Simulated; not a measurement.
**NbAl3: the effect of functional**

Crystal: NbAl3.

```
CELL_PARAMETERS angstrom
-1.89107 1.89107 4.23444
1.89107 -1.89107 4.23444
1.89107 1.89107 -4.23444
ATOMIC_POSITIONS crystal
Nb 0.00000 0.00000 0.00000
Al 0.25000 0.75000 0.50000
Al 0.75000 0.25000 0.50000
Al 0.50000 0.50000 0.00000
```

The cell comes from a database or a generator and needn't be the stable form of this composition.

The cell isn't the ideal one: volume scaled by 0.96.

Alike in all runs:

| Quantity | Value |
| --- | --- |
| Program | unnamed code |
| Task | single point |
| Potentials or basis | all-electron LAPW, scalar-relativistic |
| Cutoff | 196 eV (chosen from the basis error) |
| Basis error allowed | 0.002 eV/atom |
| k mesh | 10 × 10 × 10 |
| Occupations | fermi-dirac, width 0.05 eV |
| Spin | no spin polarisation |

```csv
functional,pressure (GPa)
LDA,?
PBEsol,4.7
r2SCAN,5.9
```

Task: What does the run with functional LDA give?

Result: Pressure 1.4 GPa.

Wall-clock times with 4 atoms in the input: PBEsol single point, 19 s; LDA single point, 20 s; r2SCAN single point, 22 s. They ran on 2 threads of Arm Neoverse V2. Each time covers all that its run computed. The hosts were shared with other jobs. The program was a development build.
